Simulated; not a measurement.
The system is Fe2Si.

```
Fe Si
1.0
    -1.34748    1.34748    4.45257
     1.34748   -1.34748    4.45257
     1.34748    1.34748   -4.45257
Fe Si
2 1
Direct
  0.66037 0.66037 0.00000
  0.33963 0.33963 0.00000
  0.00000 0.00000 0.00000
```

The cell comes from a database or a generator and needn't be the stable form of this composition.

| Property | Result |
| --- | --- |
| Program | unnamed code |
| Task | single point |
| Functional | PBEsol |
| Potentials or basis | all-electron LAPW, scalar-relativistic |
| Cutoff | 306 eV (chosen from the basis error) |
| Basis error allowed | 0.001 eV/atom |
| k mesh | 14 × 14 × 14 |
| Occupations | fermi-dirac, width 0.05 eV |
| Spin | collinear spin, ferromagnetic start |
| Starting moments | [3.0, 3.0, 0.0] μB |

On this cell: pressure -8.5 GPa; largest force 0.119 eV/Å; net moment 2.35 μB per cell; site moments Fe +1.24; Si -0.06 μB; band gap on the k mesh none (metal or under the smearing width).

The same run follows on a disturbed copy (atoms moved at random, drawn with an rms of 0.05 Å):

```
Fe Si
1.0
    -1.34748    1.34748    4.45257
     1.34748   -1.34748    4.45257
     1.34748    1.34748   -4.45257
Fe Si
2 1
Cartesian
  -0.0136 0.0107 5.8673
  0.0126 0.0188 3.0176
  -0.0206 0.0167 0.0064
```

**Question.** What changes?

**Answer.** The energy (extrapolated to zero smearing) moves by +1.8 meV/atom; pressure -8.4 GPa; largest force 0.261 eV/Å; net moment 2.35 μB per cell; site moments Fe +1.19, +1.30; Si -0.06 μB; band gap on the k mesh none (metal or under the smearing width).

Forces on the atoms (eV/Å):
```
Fe   0.070  0.055  0.228
Fe  -0.224 -0.039 -0.129
Si   0.153 -0.017 -0.099
```

Stress tensor (GPa, compression positive):
```
-8.31  0.00 -0.24
 0.00 -8.31 -0.05
-0.24 -0.05 -8.44
```

Of two timed runs behind this (PBEsol single point; inputs of 3 atoms), the shorter needed 28 s of wall time and the longer 5.3 min, on 4 threads of Intel Xeon 6975P-C (Granite Rapids). Launch command: `dft run input.yaml --threads 4 --pin off --max-ram 12288MiB --backend cpu --events-out ev --progress --plain --runs-dir out`. The hosts were shared, and the program was a development build.
